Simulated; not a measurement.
**How far is PAW off for TlI?**

```
Tl I
1.0
     2.29100   -6.46000    0.00000
     2.29100    6.46000    0.00000
     0.00000    0.00000    5.25100
Tl I
2 2
Direct
  0.60800 0.39200 0.25000
  0.39200 0.60800 0.75000
  0.86670 0.13330 0.25000
  0.13330 0.86670 0.75000
```

Atoms are numbered in the order listed.

The cell is COD entry 9008981, as deposited and not checked against the literature; nothing was relaxed.

No spin–orbit coupling, which matters for the heavy atoms here.

All numbers are computed: DFT, PBE, PAW with the program's default frozen-core files, scalar-relativistic; DFT, PBE, all-electron PAW with datasets made for the crystal, scalar-relativistic; DFT, PBE, all-electron LAPW, scalar-relativistic.

For PAW: a Γ-centred 7×7×6 k mesh, Fermi–Dirac smearing of 0.03 eV, cutoff 420 eV, no spin polarisation. The crystal-made all-electron datasets (AE datasets) take a cutoff of 240 eV at this cell. LAPW targets a basis error of 1 meV/atom. The runs share mesh, smearing and spin set-up. Plane-wave (PAW) pressures include the program's estimate of the Pulay term.

Stress and pressure are positive in compression.

Spin–orbit coupling is left out, which moves gradients at and beside heavy atoms by some per cent and at worst by a factor of two.

Levels count from the top of the valence band.

| quantity | PAW | AE datasets | LAPW |
| --- | --- | --- | --- |
| pressure (GPa) | 1.16 | 1.16 | 1.16 |
| stress xx (GPa) | 1.18 | 1.19 | 1.19 |
| stress yy (GPa) | 1.12 | 1.13 | 1.13 |
| stress zz (GPa) | 1.16 | 1.16 | 1.16 |
| force on I3, y (eV/Å) | 0.013 | 0.013 | 0.013 |
| band gap (eV) | 2.095 | 2.095 | 2.095 |
| highest filled level at E0 (eV) | -0.860 | -0.860 | -0.860 |
| lowest empty level at E0 (eV) | 3.627 | 3.627 | 3.627 |
| highest filled level at Z (eV) | 0.000 | 0.000 | 0.000 |
| lowest empty level at Z (eV) | 2.971 | 2.970 | 2.970 |
| highest filled level at Γ (eV) | -0.716 | -0.716 | -0.716 |
| lowest empty level at Γ (eV) | 4.583 | 4.583 | 4.583 |
| field gradient Vzz at Tl1 (10²¹ V/m²) | 2.38 | 2.41 | – |
| field gradient Vzz at I3 (10²¹ V/m²) | 2.42 | 2.43 | – |

PAW's pressure differs from the LAPW value by about 0.01 GPa or less.

Time and hardware: 3 timed runs behind this (inputs of 4 atoms) took 40 s to 2.4 min of wall time each, on one thread (processor not recorded). The program was a development build.
